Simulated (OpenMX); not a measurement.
# CuO (Tenorite) (Cc) in OpenMX: a series of runs

Runs on CuO (Tenorite). Level: LDA. Tasks: band structure, single point, equation of state.

Program: OpenMX 3.8.5. These are calculated values, not measurements. Logs are shortened: lines on timing, memory, paths and dates and some standing lists are left out, and cuts for length are marked.

## Step 1: Starting point

Symmetry: Cc, No. 9, monoclinic system. The conventional cell has a = 4.689 Å, b = 3.427 Å, c = 5.132 Å, α = 90.00°, β = 99.65°, γ = 90.00°. Cu (site symmetry 1) has 4 O at 1.91 to 2.02 Å as nearest neighbours. Around O (site symmetry 1) lie 4 Cu at 1.91 to 2.02 Å.

## Step 2: Band structure, LDA

The input, CuO.dat:

```
System.CurrrentDirectory             ./
System.Name                          CuO
DATA.PATH                            ./DFT_DATA13
level.of.stdout                      1
level.of.fileout                     0
Species.Number                       2
<Definition.of.Atomic.Species
  Cu  Cu6.0H-s3p2d2          Cu_CA13H
  O   O6.0-s2p2d1            O_CA13
Definition.of.Atomic.Species>

Atoms.Number                         4
Atoms.SpeciesAndCoordinates.Unit     FRAC
<Atoms.SpeciesAndCoordinates
    1  Cu    0.4968000000    0.0032000000    0.5000000000   9.500  9.500
    2  Cu    0.0032000000    0.4968000000    0.0000000000   9.500  9.500
    3  O     0.4056000000    0.5714000000    0.7537000000   3.000  3.000
    4  O     0.5714000000    0.4056000000    0.2537000000   3.000  3.000
Atoms.SpeciesAndCoordinates>

Atoms.UnitVectors.Unit               Ang
<Atoms.UnitVectors
     2.3446500000   -1.7134000000    0.0000000000
     2.3446500000    1.7134000000    0.0000000000
    -0.8605543552    0.0000000000    5.0594363927
Atoms.UnitVectors>

scf.XcType                           LDA
scf.SpinPolarization                 off
scf.ElectronicTemperature            580.226
scf.energycutoff                     500.0
scf.maxIter                          100
scf.EigenvalueSolver                 band
scf.Kgrid                            11 11 5
scf.Mixing.Type                      rmm-diisk
scf.Init.Mixing.Weight               0.05
scf.Min.Mixing.Weight                0.001
scf.Max.Mixing.Weight                0.3
scf.Mixing.History                   25
scf.Mixing.StartPulay                8
scf.criterion                        1.0e-8
scf.stress.tensor                    on
MD.Type                              nomd
Band.dispersion                      on
Band.Nkpath                          10
<Band.kpath
   12   0.000000  0.000000  0.000000   -0.500000 -0.500000  0.000000  G Y
    4  -0.500000 -0.500000  0.000000   -0.524946 -0.524946  0.325642  Y F
    4  -0.524946 -0.524946  0.325642   -0.500000 -0.500000  0.500000  F L
    4  -0.500000 -0.500000  0.500000   -0.633678 -0.366322  0.500000  L I
   12  -0.366322  0.366322  0.500000    0.000000  0.000000  0.500000  I1 Z
   11   0.000000  0.000000  0.500000   -0.475054 -0.475054  0.674358  Z F1
    4  -0.500000 -0.500000  0.000000   -0.612631 -0.387369  0.000000  Y X1
   12  -0.387369  0.387369  0.000000    0.000000  0.000000  0.000000  X G
   10   0.000000  0.000000  0.000000   -0.500000  0.000000  0.000000  G N
   11  -0.500000  0.000000  0.500000    0.000000  0.000000  0.000000  M G
Band.kpath>
```

Potentials or basis: OpenMX 2013 LDA set, Cu6.0H-s3p2d2, O6.0-s2p2d1, grid cutoff 500 Ry.

Launch:

```console
> openmx CuO.dat -nt 1 > CuO.std
```

CuO.out:

```text
Required cutoff energy (Ryd) for 3D-grids = 500.0000
      Used cutoff energy (Ryd) for 3D-grids = 472.6220, 472.6220, 529.0465
  Num. of grids of a-, b-, and c-axes = 36, 36, 70

  Num.Grid1.    36
  Num.Grid2.    36
  Num.Grid3.    70

  Cell_Volume =    274.325025356255 (Bohr^3)
  GridVol     =      0.003023864918 (Bohr^3)
  Cell vectors (bohr) of the grid cell (gtv)
    gtv_a =  0.123076278864, -0.089940458579,  0.000000000000
    gtv_b =  0.123076278864,  0.089940458579,  0.000000000000
    gtv_c = -0.023231598994,  0.000000000000,  0.136584977698
    |gtv_a| =  0.152437057530
    |gtv_b| =  0.152437057530
    |gtv_c| =  0.138546610657

***********************************************************

***********************************************************
                  SCF history at MD= 1
***********************************************************

   SCF=   1  NormRD=  1.000000000000  Uele= -66.310745129197
   SCF=   2  NormRD=  3.158320568548  Uele= -66.286257411749
   SCF=   3  NormRD=  3.125931768987  Uele= -66.282478201612
   SCF=   4  NormRD=  1.744965474339  Uele= -66.100322726179
   SCF=   5  NormRD=  1.129728906954  Uele= -65.585857260210
   SCF=   6  NormRD=  0.786641292979  Uele= -65.339764223008
   SCF=   7  NormRD=  0.546682539259  Uele= -65.242051212801
   SCF=   8  NormRD=  0.381606971398  Uele= -65.189972409018
   SCF=   9  NormRD=  0.020022511065  Uele= -65.118154345220
   SCF=  10  NormRD=  0.023459735437  Uele= -65.094540812572
   SCF=  11  NormRD=  0.043004705766  Uele= -65.104170040176
   SCF=  12  NormRD=  0.016729679494  Uele= -65.106113591273
   SCF=  13  NormRD=  0.000260255372  Uele= -65.104102052153
   SCF=  14  NormRD=  0.000053572210  Uele= -65.104065039783
   SCF=  15  NormRD=  0.000154993250  Uele= -65.104068883874
   SCF=  16  NormRD=  0.000007460112  Uele= -65.104068764235
   SCF=  17  NormRD=  0.000001326971  Uele= -65.104067702201
   SCF=  18  NormRD=  0.000000107018  Uele= -65.104067041855
   SCF=  19  NormRD=  0.000000015708  Uele= -65.104067000943
   SCF=  20  NormRD=  0.000000004289  Uele= -65.104067000378

***********************************************************
        Total energy (Hartree) at MD = 1
***********************************************************

  Uele.        -65.104067000378

  Ukin.        251.416223318038
  UH0.       -4475.758156328393
  UH1.           0.031119820179
  Una.        -260.238933814995
  Unl.           1.613277628983
  Uxc0.        -25.083814693980
  Uxc1.        -25.083814693980
  Ucore.      4105.393772567208
  Uhub.          0.000000000000
  Ucs.           0.000000000000
  Uzs.           0.000000000000
  Uzo.           0.000000000000
  Uef.           0.000000000000
  UvdW           0.000000000000
  Utot.       -427.710326196940

  Note:

  Utot = Ukin+UH0+UH1+Una+Unl+Uxc0+Uxc1+Ucore+Uhub+Ucs+Uzs+Uzo+Uef+UvdW

  Uene:   band energy
  Ukin:   kinetic energy
  UH0:    electric part of screened Coulomb energy
  UH1:    difference electron-electron Coulomb energy
  Una:    neutral atom potential energy
  Unl:    non-local potential energy
  Uxc0:   exchange-correlation energy for alpha spin
  Uxc1:   exchange-correlation energy for beta spin
  Ucore:  core-core Coulomb energy
  Uhub:   LDA+U energy
  Ucs:    constraint energy for spin orientation
  Uzs:    Zeeman term for spin magnetic moment
  Uzo:    Zeeman term for orbital magnetic moment
  Uef:    electric energy by electric field
  UvdW:   semi-empirical vdW energy

  (see also PRB 72, 045121(2005) for the energy contributions)

  Chemical potential (Hartree)      -0.230831039530

***********************************************************
           Eigenvalues (Hartree) of SCF KS-eq.
***********************************************************

   Chemical Potential (Hatree) =  -0.23083103952957
   Number of States            =  49.99999999999990
   Eigenvalues
              Up-spin           Down-spin

   kloop=0
   k1=  -0.45454 k2=  -0.45455 k3=  -0.40000

    1   -4.33946820530647  -4.33946820530647
    2   -4.33945394052870  -4.33945394052870
    3   -2.79796400555253  -2.79796400555253
    4   -2.79794442622857  -2.79794442622857
    5   -2.79624644824966  -2.79624644824966
    6   -2.79618210762461  -2.79618210762461
[... 24 lines left out ...]
   31    0.25029061620157   0.25029061620157
   32    0.26305469811697   0.26305469811697
   [... 32 higher levels ...]
[... 6 lines left out ...]
    3   -2.79795578963498  -2.79795578963498
    4   -2.79794890498408  -2.79794890498408
    5   -2.79630449241863  -2.79630449241863
    6   -2.79611184490969  -2.79611184490969
[... 24 lines left out ...]
   31    0.21665930480199   0.21665930480199
   32    0.28163232461622   0.28163232461622
   [... 32 higher levels ...]

   [... 300 further k-points ...]

   kloop=302
   k1=   0.00000 k2=  -0.00000 k3=   0.00000

    1   -4.33959225196514  -4.33959225196514
    2   -4.33958562177835  -4.33958562177835
    3   -2.79755374801299  -2.79755374801299
    4   -2.79751660839949  -2.79751660839949
    5   -2.79637744297054  -2.79637744297054
    6   -2.79593985902290  -2.79593985902290
[... 24 lines left out ...]
   31    0.35650789601827   0.35650789601827
   32    0.40456361380703   0.40456361380703
   [... 32 higher levels ...]

***********************************************************
                   Mulliken populations
***********************************************************

  Total spin moment (muB)   0.000000000

                    Up spin      Down spin     Sum           Diff
      1   Cu      9.327178841  9.327178841  18.654357682   0.000000000
      2   Cu      9.327178692  9.327178692  18.654357383   0.000000000
      3    O      3.172821233  3.172821233   6.345642466   0.000000000
      4    O      3.172821234  3.172821234   6.345642469   0.000000000

 Sum of MulP: up   =    25.00000 down          =    25.00000
              total=    50.00000 ideal(neutral)=    50.00000

  Decomposed Mulliken populations

    1   Cu          Up spin      Down spin     Sum           Diff
            multiple
  s           0    0.999348974  0.999348974   1.998697948   0.000000000
   sum over m      0.999348974  0.999348974   1.998697948   0.000000000
  s           1    0.236041544  0.236041544   0.472083088   0.000000000
   sum over m      0.236041544  0.236041544   0.472083088   0.000000000
  s           2    0.004240491  0.004240491   0.008480983   0.000000000
   sum over m      0.004240491  0.004240491   0.008480983   0.000000000
   sum over m+mul  1.239631009  1.239631009   2.479262018   0.000000000
  px          0    0.998578885  0.998578885   1.997157771   0.000000000
  py          0    0.998977373  0.998977373   1.997954746   0.000000000
  pz          0    0.998913941  0.998913941   1.997827881   0.000000000
   sum over m      2.996470199  2.996470199   5.992940398   0.000000000
  px          1    0.127184800  0.127184800   0.254369600   0.000000000
  py          1    0.096279559  0.096279559   0.192559118   0.000000000
  pz          1    0.134638388  0.134638388   0.269276776   0.000000000
   sum over m      0.358102747  0.358102747   0.716205494   0.000000000
   sum over m+mul  3.354572946  3.354572946   6.709145893   0.000000000
  d3z^2-r^2   0    0.975966153  0.975966153   1.951932307   0.000000000
  dx^2-y^2    0    0.963382264  0.963382264   1.926764528   0.000000000
  dxy         0    0.952428740  0.952428740   1.904857479   0.000000000
  dxz         0    0.851189303  0.851189303   1.702378606   0.000000000
  dyz         0    0.906603120  0.906603120   1.813206241   0.000000000
   sum over m      4.649569580  4.649569580   9.299139161   0.000000000
  d3z^2-r^2   1    0.007794988  0.007794988   0.015589976   0.000000000
  dx^2-y^2    1    0.019068283  0.019068283   0.038136567   0.000000000
  dxy         1    0.004738860  0.004738860   0.009477719   0.000000000
  dxz         1    0.035932874  0.035932874   0.071865748   0.000000000
  dyz         1    0.015870300  0.015870300   0.031740601   0.000000000
   sum over m      0.083405305  0.083405305   0.166810610   0.000000000
   sum over m+mul  4.732974885  4.732974885   9.465949771   0.000000000
[... 57 lines left out ...]
    4    O          Up spin      Down spin     Sum           Diff
            multiple
  s           0    0.880731583  0.880731583   1.761463166   0.000000000
   sum over m      0.880731583  0.880731583   1.761463166   0.000000000
  s           1   -0.004214471 -0.004214471  -0.008428942   0.000000000
   sum over m     -0.004214471 -0.004214471  -0.008428942   0.000000000
   sum over m+mul  0.876517112  0.876517112   1.753034224   0.000000000
  px          0    0.754711635  0.754711635   1.509423269   0.000000000
  py          0    0.779120291  0.779120291   1.558240582   0.000000000
  pz          0    0.753294740  0.753294740   1.506589480   0.000000000
   sum over m      2.287126666  2.287126666   4.574253332   0.000000000
  px          1   -0.000396683 -0.000396683  -0.000793366   0.000000000
  py          1   -0.001109680 -0.001109680  -0.002219360   0.000000000
  pz          1    0.001925569  0.001925569   0.003851137   0.000000000
   sum over m      0.000419206  0.000419206   0.000838411   0.000000000
   sum over m+mul  2.287545871  2.287545871   4.575091743   0.000000000
  d3z^2-r^2   0    0.001805258  0.001805258   0.003610515   0.000000000
  dx^2-y^2    0    0.001324710  0.001324710   0.002649419   0.000000000
  dxy         0    0.001593858  0.001593858   0.003187717   0.000000000
  dxz         0    0.002262363  0.002262363   0.004524725   0.000000000
  dyz         0    0.001772063  0.001772063   0.003544125   0.000000000
   sum over m      0.008758251  0.008758251   0.017516501   0.000000000
   sum over m+mul  0.008758251  0.008758251   0.017516501   0.000000000

***********************************************************
       xyz-coordinates (Ang) and forces (Hartree/Bohr)
***********************************************************

<coordinates.forces
  4
    1    Cu     0.74205  -0.84573   2.52972  -0.012342535367 -0.005979227591  0.004750792408
    2    Cu     1.17233   0.84573   0.00000  -0.012342562236  0.005979225288  0.004750808321
    3     O     1.64212   0.28408   3.81330   0.012566144577 -0.007974923226 -0.004658060793
    4     O     2.07240  -0.28408   1.28358   0.012566135762  0.007974924384 -0.004658107187
coordinates.forces>

***********************************************************
       Fractional coordinates of the final structure
***********************************************************

     1     Cu     0.49680000000000   0.00320000000000   0.50000000000000
     2     Cu     0.00320000000000   0.49680000000000   0.00000000000000
     3      O     0.40560000000000   0.57140000000000   0.75370000000000
     4      O     0.57140000000000   0.40560000000000   0.25370000000000
```

Run time: 3.7 min. Hardware: 1 thread of Intel Xeon 6975P-C (Granite Rapids), shared host; peak memory 0.9 GiB.

Results:

```yaml
Free_energy: -11638.6094 eV
Pressure: -6.6 GPa
Largest_force: 0.802 eV/Å
Band_gap_along_the_path: none (metal or under the smearing width)
Mulliken_charges: Cu +0.35; O -0.35 e
```

Forces on the atoms (eV/Å):
```
Cu  -0.635 -0.307  0.244
Cu  -0.635  0.307  0.244
O    0.646 -0.410 -0.240
O    0.646  0.410 -0.240
```

Levels at the corners of the path, in eV from the Fermi level:
```
point  band 21  band 22  band 23  band 24  band 25  band 26  band 27  band 28  band 29  band 30
    Γ    -2.32    -2.28    -2.17    -1.67     0.24     0.92     1.83     6.81     8.17    14.44
    Y    -2.19    -2.18    -1.79    -1.25    -0.64     1.06     3.56     7.03     8.81     9.98
    F    -1.89    -1.87    -1.38    -1.35    -0.68     0.17     4.40     6.26     8.76     9.51
    L    -1.67    -1.67    -1.29    -1.29    -0.46    -0.46     5.36     5.36     9.01     9.01
 I|I1    -1.82    -1.82    -1.49    -1.49    -0.31    -0.31     6.01     6.01     9.12     9.12
    Z    -2.24    -2.24    -1.43    -1.43     0.26     0.26     4.11     4.11    12.04    12.04
 F1|Y    -1.89    -1.87    -1.38    -1.35    -0.68     0.17     4.40     6.26     8.76     9.51
 X1|X    -2.11    -2.03    -1.45    -1.36    -1.29     0.89     5.05     7.34     7.70     9.88
    Γ    -2.32    -2.28    -2.17    -1.67     0.24     0.92     1.83     6.81     8.17    14.44
  N|M    -2.09    -1.61    -1.47    -1.39    -0.04     0.30     4.99     6.61     7.04    11.25
    Γ    -2.32    -2.28    -2.17    -1.67     0.24     0.92     1.83     6.81     8.17    14.44
```

Caveat: Mulliken charges move with the basis; the basis of atomic orbitals isn't converged, which shifts pressures, moduli and gaps; the run has no spin polarisation; semilocal functionals often make such compounds metallic where correlation or magnetic order opens a gap, which also shifts bond lengths.

## Step 3: Single point, LDA, 10.16 Å³/atom

Changes to CuO.dat since step 2:

```diff
@@ -41,17 +41,2 @@
 scf.criterion                        1.0e-8
-scf.stress.tensor                    on
 MD.Type                              nomd
-Band.dispersion                      on
-Band.Nkpath                          10
-<Band.kpath
-   12   0.000000  0.000000  0.000000   -0.500000 -0.500000  0.000000  G Y
-    4  -0.500000 -0.500000  0.000000   -0.524946 -0.524946  0.325642  Y F
-    4  -0.524946 -0.524946  0.325642   -0.500000 -0.500000  0.500000  F L
-    4  -0.500000 -0.500000  0.500000   -0.633678 -0.366322  0.500000  L I
-   12  -0.366322  0.366322  0.500000    0.000000  0.000000  0.500000  I1 Z
-   11   0.000000  0.000000  0.500000   -0.475054 -0.475054  0.674358  Z F1
-    4  -0.500000 -0.500000  0.000000   -0.612631 -0.387369  0.000000  Y X1
-   12  -0.387369  0.387369  0.000000    0.000000  0.000000  0.000000  X G
-   10   0.000000  0.000000  0.000000   -0.500000  0.000000  0.000000  G N
-   11  -0.500000  0.000000  0.500000    0.000000  0.000000  0.000000  M G
-Band.kpath>
```

Potentials or basis: OpenMX 2013 LDA set, Cu6.0H-s3p2d2, O6.0-s2p2d1, fixed grid of 36 × 36 × 70 points.

Launch:

```console
> openmx CuO.dat -nt 1 > CuO.std
```

Run time: 3 min. Hardware: 1 thread of Intel Xeon 6975P-C (Granite Rapids), shared host; peak memory 0.9 GiB.

It converged, with:

```
Free energy            : -11638.6094 eV
Largest force          : 0.802 eV/Å
Band gap on the k mesh : none (metal or under the smearing width)
Mulliken charges       : Cu +0.35; O -0.35 e
```

Caveat: Mulliken charges move with the basis; the basis of atomic orbitals isn't converged, which shifts pressures, moduli and gaps; the run has no spin polarisation; semilocal functionals often make such compounds metallic where correlation or magnetic order opens a gap, which also shifts bond lengths.

(Part 1 of 2 ends here.)
